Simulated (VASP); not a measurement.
Write the native input for VASP 6.6.1 that does the following.

```
Task                   : single point
Functional             : PBE
Potentials or basis    : VASP PAW PBE potentials, release 64 (Hf_pv, S)
Cutoff                 : 520 eV
k mesh                 : 8 × 8 × 5
Occupations            : gaussian, width 0.011 eV
Spin                   : no spin polarisation
Further INCAR settings : ALGO = Fast; EDIFF = 1e-07
```

The structure of HfS2 lies in POSCAR:

```
HfS2
1.0
    3.6396641800      0.0000000000      0.0000000000
   -1.8198320900      3.1520416411      0.0000000000
    0.0000000000      0.0000000000      6.0555624700
Hf S
1 2
Direct
    0.0000000000      0.0000000000      0.0000000000
    0.3333333333      0.6666666667      0.2360479500
    0.6666666667      0.3333333333      0.7639520500
```

The cell is a database's computed one.

One way to write it, as run:

INCAR

```
SYSTEM = HfS2
ALGO = Fast ; EDIFF = 1E-7
ENCUT = 520 ; GGA = PE
ISIF = 2 ; ISMEAR = 0
LASPH = .TRUE. ; LCHARG = .FALSE.
LREAL = .FALSE. ; LWAVE = .FALSE.
NELM = 80 ; PREC = Accurate
SIGMA = 0.011
```

KPOINTS

```
k-points
0
G
  8 8 5
  0 0 0
```

Potentials or basis: VASP PAW PBE potentials, release 64 (Hf_pv, S).

Run with:

```console
$ cat potpaw_PBE.64/Hf_pv/POTCAR potpaw_PBE.64/S/POTCAR > POTCAR
$ mpirun -np 1 vasp_std > vasp.out
```

Results of the run:

| Quantity | Value |
| --- | --- |
| Pressure | 1.3 GPa |
| Largest force | 0.149 eV/Å |
| Band gap on the k mesh | 1.22 eV, indirect (least direct gap 1.93 eV) |

Caveat: spin-orbit coupling is left out, which moves the levels of the heavy elements; an odd mesh through Γ misses points on the zone boundary, where band edges often lie; this functional lacks dispersion, which binds the layers, so the pressure and a relaxed spacing across them are unreliable.

Run time: 34 s on 1 thread of AMD EPYC 9R45 (Zen 5), with other jobs on the host, peak memory 0.18 GiB.
